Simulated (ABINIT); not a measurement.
# AlPt (Pm-3m) in ABINIT: a series of runs, part 2 of 2

ABINIT 10.8.3 (patched build). Earlier steps stand in the parts before.

## 3. Relaxation of cell and atoms, PBEsol

run.abi reads:

```
# Pseudopotentials
pp_dirpath "./"
pseudos "Pt.GGA_PBE-dft.xml, Al.GGA_PBE-dft.xml"

# Structure
acell 3.091546 3.091546 3.091546 Angstrom
rprim
     1.0000000000     0.0000000000     0.0000000000
     0.0000000000     1.0000000000     0.0000000000
     0.0000000000     0.0000000000     1.0000000000
ntypat 2
znucl 78 13
natom 2
typat 1 2
chkprim 0
chksymtnons 0
tolsym 1.0e-6
xred
            1/2            1/2            1/2
            0.0            0.0            0.0

# Plane-wave basis
ecut 15.4
pawecutdg 30.8
pawxcdev 0
pawovlp -1
ecutsm 0.5

# k points
kptopt 1
ngkpt 7 7 7
nshiftk 1
shiftk 0.0 0.0 0.0

# Exchange and correlation
ixc -116133

# Bands and occupations
nband 15
occopt 3
tsmear 0.05 eV

# SCF cycle
nstep 80
tolvrs 1.0e-10

# Output
iomode 3
prteig 0
prtebands 0
prtwf 0
prtden 0

# Relaxation
ionmov 2
optcell 2
ntime 50
tolmxf 2.0e-5
dilatmx 1.08
```

Potentials or basis: unnamed-code PAW PBE default generated set, frozen core.

Run with:

```sh
$ abinit run.abi > log 2>&1
```

Hardware: 1 thread of Arm Neoverse V2, shared host.

The run converged. Its results:

```
Free energy                            : -3361.5827 eV
Relaxed volume                         : 14.33 Å³/atom
Relaxed cell                           : a = 3.060 Å, b = 3.060 Å, c = 3.060 Å, α = 90.00°, β = 90.00°, γ = 90.00°
Space group after relaxing (to 0.05 Å) : Pm-3m (No. 221)
Energy gained by relaxing              : 8.4 meV/atom
Ionic steps                            : 4
Pressure after relaxing                : 0.0 GPa
Band gap on the k mesh                 : none (metal or under the smearing width)
```

The path:
```tsv
step	energy change (eV)	largest force (eV/Å)	pressure (GPa)	volume (Å³)
1	0.0000	0.0000	-5.83	29.55
2	-0.0138	0.0000	-2.56	29.02
3	-0.0168	0.0000	0.13	28.63
4	-0.0168	0.0000	0.00	28.65
```

Final structure:
```
Pt Al
1.0
     3.05996    0.00000    0.00000
     0.00000    3.05996    0.00000
     0.00000    0.00000    3.05996
Pt Al
1 1
Direct
  0.50000 0.50000 0.50000
  0.00000 0.00000 0.00000
```

Caveat: the PAW data sets were made with another functional, which shifts forces and pressure a little; the atomic spheres overlap. The run has no spin-orbit coupling, so splittings on Pt are missing.

## 4. Single point, PBEsol (cell relaxed)

run.abi reads:

```
# Pseudopotentials
pp_dirpath "./"
pseudos "Pt.GGA_PBE-dft.xml, Al.GGA_PBE-dft.xml"

# Structure
acell 5.7824887901 5.7824887901 5.7824887901
rprim
     1.0000000000     0.0000000000     0.0000000000
     0.0000000000     1.0000000000     0.0000000000
     0.0000000000     0.0000000000     1.0000000000
ntypat 2
znucl 78 13
natom 2
typat 1 2
xred
     0.5000000000     0.5000000000     0.5000000000
     0.0000000000     0.0000000000     0.0000000000
chkprim 0
chksymtnons 0
tolsym 1.0e-6

# Plane-wave basis
ecut 419.055348 eV
pawecutdg 30.8
pawxcdev 0
pawovlp 30

# k points
kptopt 1
ngkpt 7 7 7
nshiftk 1
shiftk 0.0 0.0 0.0

# Exchange and correlation
ixc -116133

# Bands and occupations
nband 15
occopt 3
tsmear 0.05 eV

# SCF cycle
nstep 100
tolvrs 1.0e-9

# Output
iomode 3
prtwf 0
prtden 0
prteig 0
prtebands 0
```

Potentials or basis: unnamed-code PAW PBE default generated set, frozen core.

Run with:

```sh
$ abinit run.abi > log 2>&1
```

run.abo:

```text
[... set-up lines left out ...]
 ETOT  1  -122.74914666612    -1.227E+02 3.894E+00 1.423E+01
 ETOT  2  -123.61564126008    -8.665E-01 2.618E-02 1.532E+01
 ETOT  3  -123.54262493653     7.302E-02 4.258E-02 1.775E+00
 ETOT  4  -123.54024011387     2.385E-03 5.708E-03 1.032E+00
 ETOT  5  -123.53594620406     4.294E-03 3.749E-03 3.562E-02
 ETOT  6  -123.53590908280     3.712E-05 2.986E-03 5.622E-03
 ETOT  7  -123.53589737116     1.171E-05 3.399E-04 1.662E-03
 ETOT  8  -123.53589077486     6.596E-06 4.479E-04 3.588E-05
 ETOT  9  -123.53589073572     3.915E-08 4.233E-04 7.638E-07
 ETOT 10  -123.53589073630    -5.849E-10 1.985E-04 5.040E-08
 ETOT 11  -123.53589073608     2.248E-10 1.711E-04 5.866E-09
 ETOT 12  -123.53589073605     2.871E-11 9.537E-05 1.482E-10

 At SCF step   12       nres2   =  1.48E-10 < tolvrs=  1.00E-09 =>converged.

 Cartesian components of stress tensor (hartree/bohr^3)
  sigma(1 1)=  2.81440140E-06  sigma(3 2)=  0.00000000E+00
  sigma(2 2)=  2.81440140E-06  sigma(3 1)=  0.00000000E+00
  sigma(3 3)=  2.81440140E-06  sigma(2 1)=  0.00000000E+00

[... 104 lines left out ...]
Total energy        : -1.67107197207839E+04
Total energy DC     : -1.67107197301014E+04
Total energy (eV)   : -4.54721848770582E+05
Total energy DC (eV): -4.54721849024125E+05
...

 Cartesian components of stress tensor (hartree/bohr^3)
  sigma(1 1)=  2.81440140E-06  sigma(3 2)=  0.00000000E+00
  sigma(2 2)=  2.81440140E-06  sigma(3 1)=  0.00000000E+00
  sigma(3 3)=  2.81440140E-06  sigma(2 1)=  0.00000000E+00

-Cartesian components of stress tensor (GPa)         [Pressure= -8.2803E-02 GPa]
- sigma(1 1)=  8.28025479E-02  sigma(3 2)=  0.00000000E+00
- sigma(2 2)=  8.28025479E-02  sigma(3 1)=  0.00000000E+00
- sigma(3 3)=  8.28025479E-02  sigma(2 1)=  0.00000000E+00

== END DATASET(S) ==============================================================
================================================================================

 -outvars: echo values of variables after computation  --------
            acell      5.7824887901E+00  5.7824887901E+00  5.7824887901E+00 Bohr
           etotal     -1.2353589074E+02
            fcart     -0.0000000000E+00 -0.0000000000E+00 -0.0000000000E+00
                      -0.0000000000E+00 -0.0000000000E+00 -0.0000000000E+00
           strten      2.8144013988E-06  2.8144013988E-06  2.8144013988E-06
                       0.0000000000E+00  0.0000000000E+00  0.0000000000E+00
           xangst      1.5299806440E+00  1.5299806440E+00  1.5299806440E+00
                       0.0000000000E+00  0.0000000000E+00  0.0000000000E+00
             xred      5.0000000000E-01  5.0000000000E-01  5.0000000000E-01
                       0.0000000000E+00  0.0000000000E+00  0.0000000000E+00
 Calculation completed.
```

What came out:

| Quantity | Value |
| --- | --- |
| Free energy | -3361.5828 eV |
| Pressure | -0.1 GPa |
| Band gap on the k mesh | none (metal or under the smearing width) |

Levels at points of the mesh, in eV from the Fermi level:
```
           k point  band 8  band 9  band 10  band 11  band 12  band 13
(0.00, 0.00, 0.00)   -2.92   -2.92    -2.92     3.70     3.70     3.70
```

Caveat: the PAW data sets were made with another functional, which shifts forces and pressure a little; the atomic spheres overlap. The run has no spin-orbit coupling, so splittings on Pt are missing.

## 5. Overview

```csv
task,level,potentials or basis,cell,cutoff (eV),fine-grid cutoff,cell freedom (optcell),optimiser (ionmov),cutoff smearing ecutsm (Ha),force stop (Ha/bohr),gap on the mesh (eV),pressure (GPa)
single point,PBE,JTH PAW PBE v2.0,as given,327,653.073 eV,-,-,-,-,none,-
relaxation of cell and atoms,PBEsol,"unnamed-code PAW PBE default generated set, frozen core",relaxed,419,838.111 eV,2,2,0.5,2e-05,none,0.0
single point,PBEsol,"unnamed-code PAW PBE default generated set, frozen core",cell relaxed,419,838.111 eV,-,-,-,-,none,-0.1
```

Alike in all rows: no spin polarisation; k mesh 7 × 7 × 7; smearing fermi-dirac 0.05 eV.

Caveats: the PAW data sets were made with another functional, which shifts forces and pressure a little (some runs); the atomic spheres overlap (some runs).

Absolute energies hang on the potentials; compare differences alone.
